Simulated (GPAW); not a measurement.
Crystal: MoWSe4.

```
W Mo Se
1.0
     3.32763    0.00000    0.00000
    -1.66381    2.88181    0.00000
     0.00000    0.00000   14.32333
W Mo Se
1 1 4
Cartesian
  0.0000 1.9212 0.0000
  0.0000 0.0000 7.1617
  0.0000 0.0000 12.6413
  0.0000 1.9212 8.8349
  0.0000 1.9212 5.4885
  0.0000 0.0000 1.6820
```

The cell comes from a database or a generator and needn't be the stable form of this composition.

Base run:

| Property | Result |
| --- | --- |
| Program | GPAW 26.7.0 |
| Functional | TB-mBJ |
| Potentials or basis | GPAW PAW data sets for LDA (gpaw-data 1.2.1) |
| Cutoff | 600 eV |
| Basis | pw |
| k mesh | 6 × 6 × 2 |
| Occupations | fermi-dirac, width 0.05 eV |
| Spin | no spin polarisation |

Its results: band gap on the k mesh 1.18 eV, direct.

Problem. The run is repeated on the same cell with these changes: functional from TB-mBJ to r2SCAN; potentials or basis from GPAW PAW data sets for LDA (gpaw-data 1.2.1) to GPAW PAW data sets (gpaw-data 1.2.1). What comes out?

Solution. Band gap on the k mesh 1.29 eV, direct.

Caveats: spin-orbit coupling is left out, which moves the levels of the heavy elements; a model potential gives levels but no total energy (some runs).

Wall-clock times with 6 atoms in the input: TB-mBJ single point, 4.7 min; r2SCAN band structure, 11 min. They ran on one thread of Arm Neoverse V2. This isn't a like-for-like benchmark. The hosts were shared with other jobs, which can slow a run.
